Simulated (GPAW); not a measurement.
# YN (Fm-3m) in GPAW: reference runs

How does YN come out in PBE? The cell is run as given and disturbed.

Program: GPAW 26.7.0. These are calculated values, not measurements. Logs are shortened: lines on timing, memory, paths and dates and some standing lists are left out, and cuts for length are marked. The log counts tension as positive stress, the text compression.

## (1) Starting point

Symmetry: Fm-3m, No. 225, cubic system. Conventional cell: a = 4.877 Å, b = 4.877 Å, c = 4.877 Å, α = 90.00°, β = 90.00°, γ = 90.00°. Around Y (site symmetry m-3m) lie 6 N at 2.44 Å. N (site symmetry m-3m) has 6 Y at 2.44 Å as nearest neighbours.

## (2) Single point, PBE

The input, run.py:

```python
from ase import Atoms
from ase.dft.bandgap import bandgap
from ase.io import write
from ase.units import Bohr, GPa
from gpaw import GPAW, PW
from gpaw.elf import elf_from_dft_calculation

atoms = Atoms(['Y', 'N'],
              cell=[[0.0, 2.4385, 2.4385],
                    [2.4385, 0.0, 2.4385],
                    [2.4385, 2.4385, 0.0]],
              scaled_positions=[[0.0, 0.0, 0.0],
                                [0.5, 0.5, 0.5]],
              pbc=True)

calc = GPAW(mode=PW(800),
            xc='PBE',
            kpts={'size': (9, 9, 9), 'gamma': True},
            occupations={'name': 'fermi-dirac', 'width': 0.05},
            nbands=18,
            convergence={'density': 1e-05, 'energy': 1e-05},
            maxiter=150,
            txt='gpaw.txt')
atoms.calc = calc
energy = atoms.get_potential_energy()
forces = atoms.get_forces()
stress = atoms.get_stress()
calc.write('gs.gpw')
write('result.traj', atoms)
print(f'Energy: {energy:.6f} eV')
print('Forces (eV/A):')
print(forces.round(4))
print('Stress (GPa):', (stress / GPa).round(3))
print('Fermi level:', round(calc.get_fermi_level(), 4), 'eV')
print(f'Gap: {bandgap(calc)[0]:.4f} eV, direct: {bandgap(calc, direct=True)[0]:.4f} eV')

# fields on the real-space grid
write('density.cube', atoms, data=calc.get_pseudo_density() * Bohr**3)
write('potential.cube', atoms, data=calc.get_electrostatic_potential())
write('elf.cube', atoms, data=elf_from_dft_calculation(calc).data)
```

Potentials or basis: GPAW PAW data sets (gpaw-data 1.2.1), pw.

On the command line:

```console
$ OMP_NUM_THREADS=1 python run.py
```

gpaw.txt:

```text
__  _  _
 | _ |_)|_||  |
 |__||  | ||/\| - 26.7.0

Input parameters:
  mode=PW(ecut=800.0),
  convergence={'density': 1e-05, 'energy': 1e-05},
  kpts=MonkhorstPack(size=(9, 9, 9), gamma=True),
  maxiter=150,
  nbands=18,
  occupations=Occupations(name='fermi-dirac', width=0.05),
  xc=XC(name='PBE')

Diagonalizing LCAO Hamiltonian
Converting LCAO to pw mode

               N

       Y

Atoms  # Å, Bohr magnetons
|   | symbol |        x |        y |        z |    initial magnetic moments |
|---|--------|----------|----------|----------|-----------------------------|
| 0 |      Y | 0.000000 | 0.000000 | 0.000000 | ( 0.0000,  0.0000,  0.0000) |
| 1 |      N | 2.438500 | 2.438500 | 2.438500 | ( 0.0000,  0.0000,  0.0000) |

Unit cell  # Å
| periodic |        x |        y |        z |  lengths |    angles |
|----------|----------|----------|----------|----------|-----------|
|      yes | 0.000000 | 2.438500 | 2.438500 | 3.448560 | 60.000000 |
|      yes | 2.438500 | 0.000000 | 2.438500 | 3.448560 | 60.000000 |
|      yes | 2.438500 | 2.438500 | 0.000000 | 3.448560 | 60.000000 |

Number of symmetries: 48
Symmetry operations  # r_c * U_cc + t_c -> r_c
|    | kind |            matrix            |
|----|------|------------------------------|
|  0 |  σ   |  1, 0, 0,  1, 0,-1,  1,-1, 0 |
|  1 |  C2  |  1, 0, 0,  1,-1, 0,  1, 0,-1 |
|  2 |  E   |  1, 0, 0,  0, 1, 0,  0, 0, 1 |
|  3 |  σ   |  1, 0, 0,  0, 0, 1,  0, 1, 0 |
|  4 |  C4  |  1, 0,-1,  1, 0, 0,  1,-1, 0 |
|  5 |  S6  |  1, 0,-1,  1,-1, 0,  1, 0, 0 |
|  6 |  σ   |  1, 0,-1,  0, 1,-1,  0, 0,-1 |
|  7 |  C3  |  1, 0,-1,  0, 0,-1,  0, 1,-1 |
|  8 |  S6  |  1,-1, 0,  1, 0, 0,  1, 0,-1 |
|  9 |  C4  |  1,-1, 0,  1, 0,-1,  1, 0, 0 |
| 10 |  C3  |  1,-1, 0,  0,-1, 1,  0,-1, 0 |
| 11 |  σ   |  1,-1, 0,  0,-1, 0,  0,-1, 1 |
| 12 |  σ   |  0, 1, 0,  1, 0, 0,  0, 0, 1 |
| 13 |  C4  |  0, 1, 0,  0, 1,-1, -1, 1, 0 |
| 14 |  C3  |  0, 1, 0,  0, 0, 1,  1, 0, 0 |
| 15 |  S6  |  0, 1, 0, -1, 1, 0,  0, 1,-1 |
| 16 |  C2  |  0, 1,-1,  1, 0,-1,  0, 0,-1 |
| 17 |  σ   |  0, 1,-1,  0, 1, 0, -1, 1, 0 |
| 18 |  S4  |  0, 1,-1,  0, 0,-1,  1, 0,-1 |
| 19 |  C4  |  0, 1,-1, -1, 1, 0,  0, 1, 0 |
| 20 |  C3  |  0, 0, 1,  1, 0, 0,  0, 1, 0 |
| 21 |  σ   |  0, 0, 1,  0, 1, 0,  1, 0, 0 |
| 22 |  S6  |  0, 0, 1,  0,-1, 1, -1, 0, 1 |
| 23 |  C4  |  0, 0, 1, -1, 0, 1,  0,-1, 1 |
| 24 |  S4  |  0, 0,-1,  1, 0,-1,  0, 1,-1 |
| 25 |  C3  |  0, 0,-1,  0, 1,-1,  1, 0,-1 |
| 26 |  C2  |  0, 0,-1,  0,-1, 0, -1, 0, 0 |
| 27 |  S6  |  0, 0,-1, -1, 0, 0,  0,-1, 0 |
| 28 |  S4  |  0,-1, 1,  1,-1, 0,  0,-1, 0 |
| 29 |  C4  |  0,-1, 1,  0, 0, 1, -1, 0, 1 |
| 30 |  C2  |  0,-1, 1,  0,-1, 0,  1,-1, 0 |
| 31 |  σ   |  0,-1, 1, -1, 0, 1,  0, 0, 1 |
| 32 |  C3  |  0,-1, 0,  1,-1, 0,  0,-1, 1 |
| 33 |  S6  |  0,-1, 0,  0, 0,-1, -1, 0, 0 |
| 34 |  S4  |  0,-1, 0,  0,-1, 1,  1,-1, 0 |
| 35 |  C2  |  0,-1, 0, -1, 0, 0,  0, 0,-1 |
| 36 |  C2  | -1, 1, 0,  0, 1, 0,  0, 1,-1 |
| 37 |  S6  | -1, 1, 0,  0, 1,-1,  0, 1, 0 |
| 38 |  S4  | -1, 1, 0, -1, 0, 1, -1, 0, 0 |
| 39 |  C3  | -1, 1, 0, -1, 0, 0, -1, 0, 1 |
| 40 |  S6  | -1, 0, 1,  0, 0, 1,  0,-1, 1 |
| 41 |  C2  | -1, 0, 1,  0,-1, 1,  0, 0, 1 |
| 42 |  C3  | -1, 0, 1, -1, 1, 0, -1, 0, 0 |
| 43 |  S4  | -1, 0, 1, -1, 0, 0, -1, 1, 0 |
| 44 |  C2  | -1, 0, 0,  0, 0,-1,  0,-1, 0 |
| 45 |  i   | -1, 0, 0,  0,-1, 0,  0, 0,-1 |
| 46 |  σ   | -1, 0, 0, -1, 1, 0, -1, 0, 1 |
| 47 |  C2  | -1, 0, 0, -1, 0, 1, -1, 1, 0 |

BZ-sampling:
  Number of BZ points: 729
  Number of IBZ points: 35

  Monkhorst-Pack size: [9, 9, 9]
  Monkhorst-Pack shift: [0, 0, 0]

K-points  # in reciprocal-cell coordinates
|     |                                coordinates |     weight |
|-----|--------------------------------------------|------------|
|   0 | (  0.00000000,   0.00000000,   0.00000000) | 0.00137174 |
|   1 | (  0.11111111,   0.11111111,   0.00000000) | 0.00823045 |
|   2 | (  0.11111111,   0.11111111,   0.11111111) | 0.01097394 |
|   3 | (  0.22222222,   0.11111111,   0.11111111) | 0.01646091 |
|   4 | (  0.22222222,   0.22222222,   0.00000000) | 0.00823045 |
|   5 | (  0.22222222,   0.22222222,   0.11111111) | 0.03292181 |
|   6 | (  0.22222222,   0.22222222,   0.22222222) | 0.01097394 |
|   7 | (  0.33333333,   0.22222222,   0.11111111) | 0.03292181 |
|   8 | (  0.33333333,   0.22222222,   0.22222222) | 0.03292181 |
|   9 | (  0.33333333,   0.33333333,  -0.33333333) | 0.01646091 |
| ... |                                            |            |
|  34 | (  0.44444444,   0.44444444,   0.44444444) | 0.01097394 |

Plane wave coefficients: 1504
Cutoff: 800.0 eV

Spin-components: 1 (collinear spins)
Bands:           18
Projectors:      11
Spin-degeneracy: 2
Datatype:        complex128

Density:
  Valence electrons: 16.0
  Components: 1
  Grid points: [24 24 24]
  Charge: 0.0  # |e|

Potential:
  Grid points: [24 24 24]

species:
  Y:
    name:    Yttrium
    Z:       39.0
    valence: 11
    core:    28
    charge:  0.0  # [|e|]
    compensation charges:
      type: gauss
      rc: 0.40  # [Å]
      lmax: 2
    cutoffs:
      filter: 2.39  # [Å]
      core: 1.70  # [Å]
    projectors
    | kind |    occ | energy [eV] | rcut [Å] |
    |------|--------|-------------|----------|
    |   4s |  2.000 |     -47.973 |    1.328 |
    |   5s |  2.000 |      -4.101 |    1.328 |
    |   4p |  6.000 |     -27.921 |    1.318 |
    |   5p |  0.000 |      -1.441 |    1.318 |
    |   4d |  1.000 |      -2.517 |    1.286 |
    |    d |        |      24.695 |    1.286 |

    Using partial waves for Y as LCAO basis

  N:
    name:    Nitrogen
    Z:       7.0
    valence: 5
    core:    2
    charge:  0.0  # [|e|]
    compensation charges:
      type: gauss
      rc: 0.18  # [Å]
      lmax: 2
    cutoffs:
      filter: 1.11  # [Å]
      core: 0.96  # [Å]
    projectors
    | kind |    occ | energy [eV] | rcut [Å] |
    |------|--------|-------------|----------|
    |   2s |  2.000 |     -18.583 |    0.603 |
    |   2p |  3.000 |      -7.089 |    0.529 |
    |    s |        |       8.629 |    0.603 |
    |    p |        |      20.123 |    0.529 |
    |    d |        |       0.000 |    0.577 |

    Using partial waves for N as LCAO basis

Reference energy: -93573.105437  # eV

eigensolver:
  PPCG
  Converge bands: occupied
  niter=2

density mixing:
  MSR1-Mixer
  Pratt-step length: 0.05
  Maximum mixing coefficient: 0.75
  Old densities: 10
  SVD Regularization: 0.005
  Good broyden scale: 1.0
  Trust region scale: 1.0
  Backstep threshold: 4.0
  History deletion threshold: 6.0
  Fourier metric: weight=20.0, sigma=0.015

occupation numbers:
  Fermi-Dirac:
    width: 0.0500  # eV

poisson solver:
  ecut: 6400.0  # eV

xc functional:
  name: PBE with 2 nearest neighbor stencil

convergence criteria:
- Maximum integral of absolute [dens]ity change: 1e-05 electrons / valence electron
- Maximum [total energy] change in last 3 cyles: 1e-05 eV / valence electron
- Maximum integral of absolute [eigenst]ate change: 4e-08 eV^2 / valence electron
maximum number of iterations: 150

SCF iterations
|iter     | |      energy | eigst |  dens |
|---------|-|-------------|-------|-------|
|iter:   1| |  -18.656896 | -0.25 |       |
|iter:   2| |  -17.963522 | -2.15 | -0.81 |
|iter:   3| |  -16.581869 | -1.26 | -0.88 |
|iter:   4| |  -16.577083 | -2.71 | -1.48 |
|iter:   5| |  -16.583753 | -3.02 | -1.66 |
|iter:   6| |  -16.583094 | -4.66 | -2.61 |
|iter:   7| |  -16.583112 | -5.74 | -3.18 |
|iter:   8| |  -16.583116c| -7.08 | -3.72 |
|iter:   9| |  -16.583115c| -8.24c| -4.33 |
|iter:  10| |  -16.583115c| -9.06c| -5.39c|

Converged in 10 steps
Energy contributions relative to reference atoms: (reference = -93573.105437)

Energy contributions:
  Kinetic:          15.731756
  Coulomb:         -15.752002
  Zero:             -0.189018
  External:          0.000000
  Xc:              -16.373694
  Entropy:          -0.000313
  Spinorbit:         0.000000
  ----------------------------
  Free energy:     -16.583271
  Extrapolated:    -16.583115

dipole moment: (-18.174332, -18.174332, -18.174332)  # |e|*Ang

Fermi level: 8.623
Eigenvalues  # (at kpt = [0.000, 0.000, 0.000])
| band index |      eig [eV] | occ [0-2] |
|------------|---------------|-----------|
|          0 |       -32.266 |     2.000 |
|          1 |       -11.931 |     2.000 |
|          2 |       -11.931 |     2.000 |
|          3 |       -11.931 |     2.000 |
|          4 |        -4.381 |     2.000 |
|          5 |         8.511 |     1.807 |
|          6 |         8.511 |     1.807 |
|          7 |         8.512 |     1.807 |
|          8 |        11.681 |     0.000 |
|          9 |        11.681 |     0.000 |
|         10 |        11.681 |     0.000 |
|         11 |        12.762 |     0.000 |
|         12 |        13.671 |     0.000 |
|         13 |        13.671 |     0.000 |
|         14 |        19.419 |     0.000 |
|         15 |        31.931 |     0.000 |
|        ... |               |           |
|         17 |        31.931 |     0.000 |

Gap: 0.258 eV
Transition (v -> c):
  (s=0, k=0, n=7, [0.00, 0.00, 0.00]) -> (s=0, k=30, n=8, [0.44, 0.44, 0.00])
Direct/indirect transitions are different
Direct gap: 0.661 eV
Transition at: (s=0, k=30, n=7, [0.44, 0.44, 0.00])

Forces  # eV/Ang
|       x |       y |       z |
|---------|---------|---------|
| 0.00000 | 0.00000 | 0.00000 |  # Y    0
| 0.00000 | 0.00000 | 0.00000 |  # N    1

Stress tensor  # eV/Ang^3
|         x |         y |         z |
|-----------|-----------|-----------|
| -0.010805 | -0.000000 |  0.000000 |
| -0.000000 | -0.010805 | -0.000000 |
|  0.000000 | -0.000000 | -0.010805 |

# Writing to gs.gpw (mode='')
```

Run time: 9 s. Hardware: 1 thread of AMD EPYC 9R45 (Zen 5), shared host; peak memory 0.17 GiB.

Results:

```yaml
Free_energy: -16.5833 eV
Pressure: 1.7 GPa
Band_gap_on_the_k_mesh: 0.26 eV, indirect (least direct gap 0.66 eV)
```

Levels at points of the mesh, in eV from the valence-band top:
| k point | band 5 | band 6 | band 7 | band 8 | band 9 | band 10 | band 11 | band 12 |
| --- | --- | --- | --- | --- | --- | --- | --- | --- |
| (0.00, 0.00, 0.00) | -12.89 | 0.00 | 0.00 | 0.00 | 3.17 | 3.17 | 3.17 | 4.25 |

Caveat: an odd mesh through Γ misses points on the zone boundary, where band edges often lie.

## (3) Single point, PBE (atoms moved at random, drawn with an rms of 0.05 Å)

run.py, as its differences from that of step 2:

```diff
@@ -3,5 +3,4 @@
 from ase.io import write
-from ase.units import Bohr, GPa
+from ase.units import GPa
 from gpaw import GPAW, PW
-from gpaw.elf import elf_from_dft_calculation
 
@@ -11,4 +10,4 @@
                     [2.4385, 2.4385, 0.0]],
-              scaled_positions=[[0.0, 0.0, 0.0],
-                                [0.5, 0.5, 0.5]],
+              scaled_positions=[[0.011927, -0.017781, 0.017732],
+                                [0.490274, 0.505099, 0.508267]],
               pbc=True)
@@ -35,6 +34 @@
 print(f'Gap: {bandgap(calc)[0]:.4f} eV, direct: {bandgap(calc, direct=True)[0]:.4f} eV')
-
-# fields on the real-space grid
-write('density.cube', atoms, data=calc.get_pseudo_density() * Bohr**3)
-write('potential.cube', atoms, data=calc.get_electrostatic_potential())
-write('elf.cube', atoms, data=elf_from_dft_calculation(calc).data)
```

Potentials or basis: GPAW PAW data sets (gpaw-data 1.2.1), pw.

On the command line:

```console
$ OMP_NUM_THREADS=1 python run.py
```

Wall time 3.6 min (1 thread of Arm Neoverse V1, shared host); peak memory 0.42 GiB.

Results (log left out):

| Property | Result |
| --- | --- |
| Free energy | -16.5778 eV |
| Pressure | 1.9 GPa |
| Largest force | 0.158 eV/Å |
| Band gap on the k mesh | 0.35 eV, indirect (least direct gap 0.72 eV) |

Forces in eV/Å, atoms in the order of the input:
```
Y    0.051 -0.149  0.004
N   -0.051  0.149 -0.004
```

Stress tensor (GPa, compression positive):
```
1.69 0.07 0.00
0.07 2.69 0.01
0.00 0.01 1.45
```

Levels at points of the mesh, in eV from the valence-band top:
| k point | band 6 | band 7 | band 8 | band 9 | band 10 | band 11 |
| --- | --- | --- | --- | --- | --- | --- |
| (0.00, 0.00, 0.00) | -0.02 | -0.01 | 0.00 | 3.22 | 3.28 | 3.29 |

Caveat: an odd mesh through Γ misses points on the zone boundary, where band edges often lie.
